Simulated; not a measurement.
Notes on a calculation: LaTiO₃ (perovskite structure)

**What was measured.** A cell as deposited of cubic LaTiO3 (space group Pm-3m), temperature not stated, from the Crystallography Open Database (1954), has a = 3.920 Å and 12.05 Å³/atom.

Computed with an electronic-structure code (plane waves, PAW, 420 eV cutoff): PBE+U (U_eff = 3 eV on Ti 3d), scalar-relativistic, collinear spin, Γ-centred 6×6×6 mesh, 0.05 eV Gaussian smearing; PAW files: the program's generated set soft_2.

The start was a prototype's sites filled with these elements; the Crystallography Open Database holds the compound in this structure. The ideal cubic cell shuts out tilts of the octahedra, which such structures often take.

The start, 1 % over the database's volume:

```
La Ti O
1.0
     3.93303    0.00000    0.00000
     0.00000    3.93303    0.00000
     0.00000    0.00000    3.93303
La Ti O
1 1 3
Cartesian
  0.0000 0.0000 0.0000
  1.9665 1.9665 1.9665
  0.0000 1.9665 1.9665
  1.9665 1.9665 0.0000
  1.9665 0.0000 1.9665
```

Moments typed, the run going on from the state of an earlier one (μB, in the order of the atoms): 0.0, 1.0, 0.0, 0.0, 0.0.

The runs in order:

| run | level | k-mesh | kind | V (Å³/atom) | P (GPa) | E − E(final) (meV/atom) | gap on the mesh (eV) | largest moment (μB) |
| --- | --- | --- | --- | --- | --- | --- | --- | --- |
| 1 | PBE+U | 6×6×6 | fixed cell | 12.17 | 6.5 | – | metal | 0.54 |
| 2 | PBE+U | 6×6×6 | fixed cell | 12.70 | 0.5 | – | metal | 0.59 |
| 3 | PBE+U | 6×6×6 | fixed cell | 12.70 | 0.5 | 0.1 | metal | 0.59 |
| 4 | PBE+U | 6×6×6 | fixed cell | 12.75 | -0.1 | 0.0 | metal | 0.60 |

Cell and atoms are those of this level's equilibrium.

The final structure (symmetry read at 0.01 Å). It takes space group Pm-3m (No. 221, cubic). Conventional cell: a = 3.994 Å, b = 3.994 Å, c = 3.994 Å, α = 90.00°, β = 90.00°, γ = 90.00°. La (site symmetry m-3m) is surrounded by 12 O at 2.82 Å. Ti (site symmetry m-3m) has 6 O at 2.00 Å as nearest neighbours. O (site symmetry 4/mmm) has 2 Ti at 2.00 Å as nearest neighbours. (Shells end 15 % past the nearest neighbour.)

The electronic state has lower symmetry than the lattice and leaves a non-hydrostatic stress of up to 2.3 GPa in this cell.

- Of 4 converged starts of the open shells, 3 reached the lowest state found; the highest ended 20 meV/atom above it.
- Among 3 magnetic starts the lowest energy, to 0.5 meV/atom, came from: ferromagnetic; small parallel starting moments. The next state (no spin polarisation) lies 21.8 meV/atom higher.
- At the final geometry the gap, band path included, is zero (metallic) and the site spin moments are La 0.10; Ti 0.60 μB.
- The runs in the table took roughly 5 core-minutes.

**Against experiment.** PBE+U gives 3.994 Å and 12.75 Å³/atom, +5.8 % in volume (+1.9 % in length) from the database's cell. PBE tends to overestimate volumes, and a Hubbard U, which takes the open shell out of the bonding, usually adds to that. The database's entry may also be off.

With a Hubbard U or exact exchange the result depends on the state in which the open shell ends, and a lower one can't be excluded. Scalar-relativistic only: spin–orbit splittings of the heavy atoms' levels are missing. The order of the orbitals lowers the symmetry, along an axis that is one of several equivalent ones. Site moments are of spin, integrated over atomic spheres. No antiparallel order was tried.

Hardware for the timed run behind this: 4 threads of AMD EPYC (Zen 3). The host was shared, and the program was a development build.
